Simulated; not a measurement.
CdAs2 (I4_122) from a database structure, relaxed with r2SCAN. Space group I4_122 (No. 98), tetragonal; a = 8.050 Å, c = 4.709 Å in the conventional setting, 25.43 Å³ an atom. Cd has 4 As at 2.72 Å; As has 2 As at 2.44 Å and 2 Cd at 2.72 Å.

The axes x, y and z are those of this cell:
```yaml
crystal:
  lattice:
    - [-4.02523, 4.02523, 2.35432]
    - [4.02523, -4.02523, 2.35432]
    - [4.02523, 4.02523, -2.35432]
  atoms:
    - { symbol: Cd, position: [0.75000, 0.25000, 0.50000] }
    - { symbol: Cd, position: [0.00000, 0.00000, 0.00000] }
    - { symbol: As, position: [0.37500, 0.56292, 0.68792] }
    - { symbol: As, position: [0.31292, 0.12500, 0.68792] }
    - { symbol: As, position: [0.87500, 0.68708, 0.31208] }
    - { symbol: As, position: [0.43708, 0.62500, 0.31208] }
```

Unstrained: With r2SCAN the valence top lies at M and the conduction bottom at Γ, 0.621 eV higher; the smallest vertical gap, at M, is 1.179 eV. The lowest empty level at Γ–Z (0.97 of the way from Γ) lies only 12 meV higher, so the place of the conduction bottom isn't settled. With HSE06 the valence top lies at M and the conduction bottom at Γ, 0.917 eV higher; the smallest vertical gap, at M, is 1.489 eV. The lowest empty level at Γ–Z (0.97 of the way from Γ) lies only 17 meV higher, so the place of the conduction bottom isn't settled. Meshes: r2SCAN 6×6×6, HSE06 4×4×4. Strains are changes of length per length, and xy shears are angles. After each strain the atoms were relaxed again with r2SCAN in this cell and within any symmetry left, so distortions that break it or need a larger cell weren't tested; points keep the names that they have in the unstrained zone. Calculated for a static, non-magnetic cell.

(1) Apply xy shear, engineering strain (angle) -4.21 %. How far does the gap move, against the unstrained cell?

(2) Apply uniaxial -2.01 % along y, other directions held. How far does the gap move, against the unstrained cell?

(3) Estimate what isotropic -2.82 % on every length does to the gap.

(4) Order the strained cells by their HSE06 gap, smallest first.
A. isotropic -2.82 % on every length
B. uniaxial -2.01 % along y, other directions held
C. xy shear, engineering strain (angle) -4.21 %

Results:

(1) r2SCAN: the gap goes from 0.621 to 0.611 eV (-0.010 eV). HSE06: the gap goes from 0.917 to 0.906 eV (-0.011 eV). The r2SCAN energy rises by 4.8 meV an atom.

(2) r2SCAN: the gap goes from 0.621 to 0.588 eV (-0.033 eV). HSE06: the gap goes from 0.917 to 0.886 eV (-0.031 eV). The r2SCAN energy rises by 1.7 meV an atom.

(3) r2SCAN: the gap goes from 0.621 to 0.822 eV (+0.201 eV). HSE06: the gap goes from 0.917 to 1.144 eV (+0.227 eV). The r2SCAN energy rises by 28.7 meV an atom.

(4) B (0.89 eV), C (0.91 eV), A (1.14 eV).

Spin-orbit coupling is left out.

The meshes of the hybrids are coarse, so their gaps aren't converged to the digits shown.

Wall times with 6 atoms in the input: r2SCAN single point (4 runs), 17 to 34 s each; HSE06 single point (4 runs), 2.9 to 3.8 min each. They ran on 4 threads of Arm Neoverse V1. Launch command: `dft run input.yaml --threads 4 --pin off --max-ram 4608MiB --backend cpu --events-out ev --progress --plain --runs-dir out`. This isn't a like-for-like benchmark. The hosts were shared, so the times are rough. The program was a development build.
